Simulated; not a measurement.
# Ir (Fm-3m): notebook

The runs below take Ir through band structure, with PBEsol.

All numbers are computed with an electronic-structure code; they aren't measurements. Logs are shortened: lines on timing, memory, paths and dates and some standing lists are left out, and cuts for length are marked.

### 1 Starting point

The structure is cubic, space group Fm-3m (No. 225). Conventional cell: a = 3.831 Å, b = 3.831 Å, c = 3.831 Å, α = 90.00°, β = 90.00°, γ = 90.00°. Ir (site symmetry m-3m) has 12 Ir at 2.71 Å as nearest neighbours.

### 2 Band structure, PBEsol

Contents of input.yaml:

```yaml
crystal:
  lattice:
    - [0.0, 1.9156, 1.9156]
    - [1.9156, 0.0, 1.9156]
    - [1.9156, 1.9156, 0.0]
  atoms:
    - { symbol: Ir, position: [0.0, 0.0, 0.0] }
kpoints:
  mp_grid: { grid: [12, 12, 12] }
  band_path:
    path:
      - [0.0, 0.0, 0.0]
      - [0.5, 0.0, 0.5]
      - [0.5, 0.25, 0.75]
      - [0.375, 0.375, 0.75]
      - [0.0, 0.0, 0.0]
      - [0.5, 0.5, 0.5]
      - [0.625, 0.25, 0.625]
      - [0.5, 0.25, 0.75]
    npoints: 6
scf:
  occupations: { method: fermi_dirac, width: 0.05 }
hamiltonian:
  xc: pbesol
  pseudopotentials: { kind: all_electron, lapw: { basis_error: 0.001 } }
output:
  forces: true
  stress: true
  eigenvalues: true
```

Potentials or basis: all-electron LAPW, scalar-relativistic.

Run with:

```sh
$ dft run input.yaml --threads 1 --pin off --max-ram 3072MiB --backend cpu --events-out ev --progress --plain --runs-dir out
```

The log of the run:

```text
Warning: RAYON_NUM_THREADS=1 ignored (pool sized by the plan → 1); use --threads N
LAPW: plane waves up to 8.638 Å⁻¹, error target 1.0e-3 eV per atom; small_component_spin mean_spin; Ir in spheres of 1.355 Å, 41 of its electrons in bands, Dirac shells [] (how accurate: hamiltonian.pseudopotentials.lapw.basis_error, Limitations)
Engine: dft, aarch64-unknown-linux-gnu
Pseudopotentials: kind: all_electron
Pseudopotential: Ir, LAPW, valence charge 41, lapw/all_electron/scalar/gaussian/Ir, Koelling and Harmon's equation, gaussian nucleus
Functional definition: PBEsol
  exchange = pbesol_x
  correlation = pbesol_c
Crystal: 1 atoms, lattice volume = 14.059 Å³
Basis set: ecut = 284.28348179898865 eV, 169 PW (Γ), exchange–correlation at level 2
Bands: 25, of which v1, the nominal top of the filled ones, is band 21 counted from 1 (20 counted from 0)
Symmetry: 48 space group operations
Space group: Fm-3m (ITA 225), of the structure as read, at distance tolerance 2.4e-5 Å
k-points: 72 of 1728
Non-local potential: Ir, projectors of the file, none
Initial density: superposition of atomic densities (chi_scale 0.1, normalization cell)
Initial wavefunctions: plane waves of lowest kinetic energy (no species holds an atomic orbital)
Functional: x = pbesol(κ = 0.804, μ = 0.12345679012345678), c = pbesol(β = 0.046)
iter 1 solved again at ethr=4.54e-5 eV; its pass at ethr=1.00e-1 eV (dr2=1.86e-2 eV) is discarded
SCF iter   1: F=—  HF=-484889.837642 eV  |F-HF|=—  |Δ(HF+E_count)|=         —  Δρ=1.85e-2  dr2=1.88e-2  ethr=4.54e-5  ⟨swp⟩=3.2  Hψ=11693  notcnv=0
preconditioner: auto → none  [metal: Δε(μ)=0.010 eV  Ē_g=14.237 eV  σ=0.050 eV  W_gap=0.05  n_scr=8 (ndim 8)  ℏωp=29.7 eV  f_vac=0.000  D(μ)=0.51/eV (n_scr^D=0)  sad-step TF]
SCF iter   2: F=—  HF=-484889.751259 eV  |F-HF|=—  |Δ(HF+E_count)|=   8.64e-2  Δρ=6.22e-3  dr2=2.67e-3  ethr=4.54e-5  ⟨swp⟩=2.4  Hψ=5550  notcnv=0
SCF iter   3: F=—  HF=-484889.747524 eV  |F-HF|=—  |Δ(HF+E_count)|=         —  Δρ=3.60e-3  dr2=8.58e-4  ethr=6.51e-6  ⟨swp⟩=2.0  Hψ=5221  notcnv=0
the basis was enlarged: its passes take 660.5 KiB over the memory plan, 1 of 1 planned eigensolver slots
SCF iter   4: F=—  HF=-484889.747522 eV  |F-HF|=—  |Δ(HF+E_count)|=   2.50e-6  Δρ=1.66e-3  dr2=1.81e-4  ethr=2.09e-6  ⟨swp⟩=2.0  Hψ=5222  notcnv=0
iter 5 solved again at ethr=2.28e-8 eV; its pass at ethr=4.43e-7 eV (dr2=9.35e-6 eV) is discarded
SCF iter   5: F=—  HF=-484889.747474 eV  |F-HF|=—  |Δ(HF+E_count)|=   4.78e-5  Δρ=3.73e-4  dr2=9.35e-6  ethr=2.28e-8  ⟨swp⟩=2.0  Hψ=8883  notcnv=0
SCF iter   6: F=—  HF=-484889.747474 eV  |F-HF|=—  |Δ(HF+E_count)|=   1.46e-7  Δρ=4.22e-5  dr2=1.18e-7  ethr=2.28e-8  ⟨swp⟩=2.0  Hψ=5222  notcnv=0
SCF iter   7: F=-484889.747474 eV  HF=-484889.747474 eV  |F-HF|=4.07e-10  |Δ(HF+E_count)|=   2.05e-8  Δρ=2.38e-6  dr2=3.48e-10  ethr=2.88e-10  ⟨swp⟩=2.0  Hψ=5222  notcnv=0
SCF 1 converged in 7 iterations: F = -484889.747474 eV  dr2 = 3.48e-10
NSCF: frozen V_eff on 43 k-points
SCF converged after 7 iterations
Free energy (F): -484889.747474 eV
Harris-Foulkes:  -484889.747474 eV  (|F-HF|=4.07e-10)
Internal energy: -484889.742750 eV  (E = F + TS)
E sigma→0 (E₀):  -484889.745112 eV
Entropy (-TS):   -0.004724 eV (-4.724 meV/atom)
Fermi energy:    32.107917 eV
--- Per-component energies (eV) ---
  E_band       = -2862.155204
  E_kinetic    = 548621.438413
  E_xc         = -9337.930020
  E_electrostatic = -1024173.251143  (all electrons and nuclei)
  E_smearing   = -0.004724  (= −TS)
  E_closure    = -0.000000  (closes the sum)
  E_atoms      = -484879.537261  (free atoms, spherical and without spin; not in F)
  Σ components = -484889.747474   (vs F -484889.747474, Δ=0.00e0)
  Basis errors (estimates in eV, not in F): energy 2.3e-4 per atom: plane waves 2.0e-4 (9.8e-5 summed), levels above the bands 1.2e-159, relativity 6.4e-8, radial functions 3.4e-5, core shells 4.3e-7; eigenvalues (radial functions only) 2.7e-6; not estimated: angular momenta, meshes, grids; target (lapw.basis_error) 1.0e-3; muffin-tin radii Ir 1.355 Å
--- Forces (eV/Å), atoms counted from 1 ---
  atom   1  Ir     0.00000000    -0.00000000     0.00000000
  max |Σ_I F_I| component: 9.86e-32 eV/Å
--- Stress (GPa, compression-positive) ---
       -0.724078       0.000000      -0.000000
        0.000000      -0.724078      -0.000000
       -0.000000      -0.000000      -0.724078
  P = ⅓ Tr σ = -0.7241 GPa (-7.241 kbar)
--- Band table (eV; the first three rows and the last of 72) ---
  k-point 0: bands = ["-253.3027", "-253.3027", "-253.3027", "-253.2632", "-253.2632", "-60.8556", "-25.2069", "-25.1670", "-25.1670", "-25.1670", "-25.1527", "-25.1527", "-25.1527", "-17.2933", "-17.2933", "-17.2933", "20.8298", "28.1318", "28.1318", "28.1318", "30.8713", "30.8713", "45.6201", "51.1550", "51.1550"]
  k-point 1: bands = ["-253.3027", "-253.3027", "-253.3027", "-253.2632", "-253.2632", "-60.8511", "-25.2065", "-25.1676", "-25.1676", "-25.1670", "-25.1527", "-25.1524", "-25.1524", "-17.3497", "-17.3010", "-17.3010", "21.1400", "27.9684", "28.2626", "28.2626", "30.7875", "30.7875", "46.1543", "49.8722", "51.6752"]
  k-point 2: bands = ["-253.3027", "-253.3027", "-253.3027", "-253.2632", "-253.2632", "-60.8387", "-25.2055", "-25.1694", "-25.1694", "-25.1669", "-25.1529", "-25.1516", "-25.1516", "-17.5021", "-17.3220", "-17.3220", "21.9894", "27.6401", "28.5289", "28.5289", "30.7051", "30.7051", "47.2613", "47.9241", "53.1431"]
  k-point 71: bands = ["-253.3027", "-253.3027", "-253.3027", "-253.2632", "-253.2632", "-60.7651", "-25.1993", "-25.1759", "-25.1759", "-25.1737", "-25.1493", "-25.1493", "-25.1489", "-17.8283", "-17.8283", "-17.6015", "25.7216", "27.1266", "27.1266", "30.2310", "33.5868", "40.2301", "41.1109", "41.1109", "45.4125"]
```

It took 12 s on 1 thread of Arm Neoverse V1, shared host; peak memory 0.29 GiB.

What came out:

- Free energy: -484889.7475 eV
- Pressure: -0.7 GPa
- Band gap along the path: none (metal or under the smearing width)

Levels at the corners of the path, in eV from the Fermi level:
```tsv
point	band 18	band 19	band 20	band 21	band 22	band 23
Γ	-3.98	-3.98	-3.98	-1.24	-1.24	13.51
X	-7.47	0.86	1.47	1.47	1.60	10.55
W	-4.98	-4.98	-1.88	1.48	8.12	9.00
K	-6.10	-2.98	-0.93	0.58	6.20	7.70
Γ	-3.98	-3.98	-3.98	-1.24	-1.24	13.51
L	-4.08	-4.08	-0.87	0.89	0.89	7.28
U	-6.10	-2.98	-0.93	0.58	6.20	7.70
W	-4.98	-4.98	-1.88	1.48	8.12	9.00
```

Caveat: spin-orbit coupling is left out, which moves the levels of the heavy elements.

### 3 Band structure, PBEsol

Edit input.yaml of step 2 so:

```diff
@@ -24,3 +24,6 @@
   xc: pbesol
-  pseudopotentials: { kind: all_electron, lapw: { basis_error: 0.001 } }
+  pseudopotentials:
+    kind: all_electron
+    lapw: { basis_error: 0.001 }
+    relativity: none
 output:
```

Potentials or basis: all-electron LAPW, non-relativistic.

Run with:

```sh
$ dft run input.yaml --threads 1 --pin off --max-ram 3072MiB --backend cpu --events-out ev --progress --plain --runs-dir out
```

Run time: 11 s. Hardware: 1 thread of Arm Neoverse V1, shared host; peak memory 0.28 GiB.

The run converged. Its results:

```yaml
Free_energy: -457312.7443 eV
Pressure: 36.9 GPa
Band_gap_along_the_path: none (metal or under the smearing width)
```

Levels at the corners of the path, in eV from the Fermi level:
```
point  band 17  band 18  band 19  band 20  band 21  band 22  band 23  band 24
    Γ    -7.85    -4.00    -4.00    -4.00    -1.34    -1.34    13.71    19.45
    X    -7.65    -7.41     0.69     1.28     1.28     3.43    12.87    12.87
    W    -6.16    -4.70    -4.70    -1.64     1.28    10.33    10.33    12.12
    K    -6.81    -5.81    -2.52    -0.98     0.42     8.81     9.01    13.45
    Γ    -7.85    -4.00    -4.00    -4.00    -1.34    -1.34    13.71    19.45
    L    -7.20    -4.10    -4.10     0.71     0.71     0.80    10.35    13.43
    U    -6.81    -5.81    -2.52    -0.98     0.42     8.81     9.01    13.45
    W    -6.16    -4.70    -4.70    -1.64     1.28    10.33    10.33    12.12
```

Caveat: the pressure on the cell as given is tens of GPa; relativity is left out, which matters for the heavier elements; spin-orbit coupling is left out, which moves the levels of the heavy elements.

### 4 Band structure, PBEsol

Edit input.yaml of step 3 so:

```diff
@@ -24,6 +24,3 @@
   xc: pbesol
-  pseudopotentials:
-    kind: all_electron
-    lapw: { basis_error: 0.001 }
-    relativity: none
+  pseudopotentials: { kind: all_electron, datasets: crystal }
 output:
```

Potentials or basis: all-electron PAW datasets made for the crystal.

Run with:

```sh
$ dft run input.yaml --threads 1 --pin off --max-ram 3072MiB --backend cpu --events-out ev --progress --plain --runs-dir out
```

Run time: 7.8 s. Hardware: 1 thread of Arm Neoverse V1, shared host; peak memory 0.38 GiB.

It converged, with:

* Free energy: -484889.7477 eV
* Pressure: -0.7 GPa
* Band gap along the path: none (metal or under the smearing width)

Levels at the corners of the path, in eV from the Fermi level:
```csv
point,band 4,band 5,band 6,band 7,band 8,band 9,band 10,band 11,band 12,band 13
Γ,-49.40,-11.28,-3.98,-3.98,-3.98,-1.24,-1.24,13.51,19.05,19.05
X,-49.70,-8.06,-7.47,0.86,1.47,1.47,1.60,10.55,11.42,11.42
W,-49.71,-6.39,-4.98,-4.98,-1.88,1.48,8.12,9.00,9.00,13.30
K,-49.64,-7.08,-6.10,-2.98,-0.93,0.58,6.20,7.70,11.49,15.31
Γ,-49.40,-11.28,-3.98,-3.98,-3.98,-1.24,-1.24,13.51,19.05,19.05
L,-49.52,-8.24,-4.08,-4.08,-0.87,0.89,0.89,7.28,13.17,19.07
U,-49.64,-7.08,-6.10,-2.98,-0.93,0.58,6.20,7.70,11.49,15.31
W,-49.71,-6.39,-4.98,-4.98,-1.88,1.48,8.12,9.00,9.00,13.30
```

Caveat: the program warned that the printed levels may be off, so bands, gaps and densities of states are rough; spin-orbit coupling is left out, which moves the levels of the heavy elements.

### 5 Band structure, PBEsol

Edit input.yaml of step 4 so:

```diff
@@ -24,3 +24,6 @@
   xc: pbesol
-  pseudopotentials: { kind: all_electron, datasets: crystal }
+  pseudopotentials:
+    kind: all_electron
+    lapw: { basis_error: 0.001 }
+    dirac_shells: { Ir: ["4p", "4d"] }
 output:
```

Potentials or basis: all-electron LAPW, inner shells corrected to Dirac's equation.

Run with:

```sh
$ dft run input.yaml --threads 1 --pin off --max-ram 3072MiB --backend cpu --events-out ev --progress --plain --runs-dir out
```

It took 12 s on 1 thread of Arm Neoverse V1, shared host; peak memory 0.29 GiB.

The run converged. Its results:

| Quantity | Value |
| --- | --- |
| Free energy | -485713.7705 eV |
| Pressure | -0.5 GPa |
| Band gap along the path | none (metal or under the smearing width) |

Levels at the corners of the path, in eV from the Fermi level:
```tsv
point	band 18	band 19	band 20	band 21	band 22	band 23
Γ	-3.98	-3.98	-3.98	-1.24	-1.24	13.51
X	-7.48	0.86	1.47	1.47	1.60	10.55
W	-4.98	-4.98	-1.88	1.48	8.13	9.01
K	-6.11	-2.98	-0.94	0.58	6.21	7.70
Γ	-3.98	-3.98	-3.98	-1.24	-1.24	13.51
L	-4.08	-4.08	-0.87	0.89	0.89	7.29
U	-6.11	-2.98	-0.94	0.58	6.21	7.70
W	-4.98	-4.98	-1.88	1.48	8.13	9.01
```

Caveat: spin-orbit coupling is left out, which moves the levels of the heavy elements.

### 6 Summary

```csv
potentials or basis,cutoff (eV),basis error allowed,pressure (GPa)
"all-electron LAPW, scalar-relativistic",284,0.001 eV/atom,-0.7
"all-electron LAPW, non-relativistic",283,0.001 eV/atom,36.9
all-electron PAW datasets made for the crystal,300,-,-0.7
"all-electron LAPW, inner shells corrected to Dirac's equation",284,0.001 eV/atom,-0.5
```

Alike in all rows: task band structure; level PBEsol; no spin polarisation; cell as given; k mesh 12 × 12 × 12; smearing fermi-dirac 0.05 eV.

Caveats: spin-orbit coupling is left out, which moves the levels of the heavy elements; the pressure on the cell as given is tens of GPa (some runs); relativity is left out, which matters for the heavier elements (some runs); the program warned that the printed levels may be off, so bands, gaps and densities of states are rough (some runs).

Compare energies only between runs with the same functional and basis.
